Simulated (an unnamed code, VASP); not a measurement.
One calculation of AlPt3, two programs

```xyz
4
Lattice="3.8740 0.0000 0.0000 0.0000 3.8740 0.0000 0.0000 0.0000 3.8740" Properties=species:S:1:pos:R:3 pbc="T T T"
Al    0.0000    0.0000    0.0000
Pt    0.0000    1.9370    1.9370
Pt    1.9370    1.9370    0.0000
Pt    1.9370    0.0000    1.9370
```

The cell comes from a database or a generator and needn't be the stable form of this composition.

Alike in both runs: functional PBEsol; k mesh 12 × 12 × 12; occupations gaussian, width 0.1 eV; no spin polarisation.

The unnamed code relaxed the structure, and its values are those at the end. VASP's run is a single point on that final structure, the one shown.

```csv
,VASP,unnamed code
version,VASP 6.6.1,unnamed code
potentials or method,"VASP PAW PBE potentials, release 64 (Al, Pt)","scalar-relativistic, plane waves, PAW"
plane-wave cutoff (eV),520,420
valence electrons in the cell,33,57
```

The unnamed code gave:

```
gap on the k mesh at the Fermi level (eV) : none
pressure (GPa)                            : 0.0
```

Question: What did VASP give for the same quantities?

Answer: gap on the k mesh at the Fermi level (eV): none; pressure (GPa): -0.3.

A gap of «none» marks a metal or a gap that the smearing closes. The two sets of potentials don't hold the same shells in valence.

Caveats: the PAW data sets were made with another functional, which shifts forces and pressure a little (VASP). Spin-orbit coupling is left out, which matters for the levels of Pt.
